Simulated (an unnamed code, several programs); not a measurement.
K₃OCl (Pm-3m) from a database of computed structures, relaxed with r2SCAN in the unnamed code (plane waves, PAW): the symmetry is Pm-3m (No. 221, cubic); conventional cell a = 5.138 Å, 27.13 Å³ an atom. K is surrounded by 2 O at 2.57 Å and 4 Cl at 3.63–3.64 Å; Cl is surrounded by 12 K at 3.63–3.64 Å; O is surrounded by 6 K at 2.57 Å. The cell was then scaled with its shape and fractional coordinates held. Spin-unpolarised throughout; all numbers are computed.

| V (Å³/atom) | E (meV/atom) |
| --- | --- |
| 25.503 | 7.87 |
| 27.131 | 0.00 |
| 27.945 | 1.64 |
| 28.758 | 6.24 |

**Question.** Pass a cubic E = c₀ + c₁u + c₂u² + c₃u³, with u = V − 27.334 Å³, through these points.

**Answer.** c₀ = 0.10, c₁ = +1.022, c₂ = 2.557, c₃ = -0.1737 (meV and Å³).

**Question.** Where is the minimum, and what bulk modulus follows?

**Answer.** dE/du = 0 at u = -0.196, so V₀ = 27.14 Å³. B = V₀ d²E/dV² = 27.14 × (2c₂ + 6c₃u) = 27.14 × 5.319 = 144 meV/Å³, and 1 meV/Å³ is 0.16022 GPa: 23 GPa. A third-order Birch-Murnaghan fit to all five points gives 27.13 Å³ and 23 GPa.

**Question.** Predict the energy and the pressure at the withheld volume, 26.317 Å³.

**Answer.** With u = -1.017: E ≈ 1.89 meV and P = −dE/dV ≈ +0.76 GPa. The run gives 1.87 meV and, from its stress, +0.75 GPa.

Run times: 5 of the runs behind this (r2SCAN single point; inputs of 5 atoms) needed 12 to 13 s of wall time each (median 12 s), on 2 threads of Arm Neoverse V1. Launch command: `dft run input.yaml --threads 2 --pin off --max-ram 3686MiB --backend cpu --events-out ev --progress --plain --runs-dir out`. The hosts were shared, so the times are rough. The unnamed code was a development build.
